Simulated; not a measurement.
A crystal relaxed with r2SCAN has space group P3m1 (No. 156) and a = 4.219 Å, c = 4.967 Å.

| atom | site | x | y | z |
| --- | --- | --- | --- | --- |
| Sr | 1a | 0.0000 | 0.0000 | 0.0004 |
| Al | 1c | 0.6667 | 0.3333 | 0.4595 |
| Xx | 1b | 0.3333 | 0.6667 | 0.5531 |
| H | 1c | 0.6667 | 0.3333 | 0.1100 |

r2SCAN gives an indirect gap of 0.89 eV, from A–L (0.04 of the way from A) to M; the least direct gap is 1.49 eV at M. HSE06 gives an indirect gap of 1.13 eV, from A–L (0.04 of the way from A) to M; the least direct gap is 1.72 eV at M. Meshes: r2SCAN 12×12×6, HSE06 6×6×4. r2SCAN's ε∞ is 12.1 along x and y, 9.7 along z.

Question: Which element is Xx?
A. Si
B. Pb
C. C
D. Sn

Answer: A. Xx is Si: SrAlSiH (P3m1) from a database structure. Sr has 3 H at 2.50 Å and 6 Si at 3.30–3.67 Å; Al has 1 H at 1.74 Å and 3 Si at 2.48 Å; Si has 3 Al at 2.48 Å and 6 Sr at 3.30–3.67 Å; H has 1 Al at 1.74 Å and 3 Sr at 2.50 Å.

Calculated for a static, non-magnetic cell.

Where an edge lies off the special points, it is a point of the mesh or the k point where a search put PBE's edge or least direct gap, reused for the other functionals, whose own edges may lie a little apart.

The meshes of the hybrids are coarse, so their gaps aren't converged to the digits shown.

Timing: 8 timed runs behind this (inputs of 4 atoms) took 8.7 s to 2.3 min of wall time each (median 23 s), on 2 threads of Arm Neoverse V1. Among them: PBE band structure, 9.8 s; PBE relaxation, 12 s; r2SCAN single point, 19 s; r2SCAN relaxation, 28 s; HSE06 single point, 84 s. This isn't a like-for-like benchmark. The hosts were shared, so the times are rough. The program was a development build.
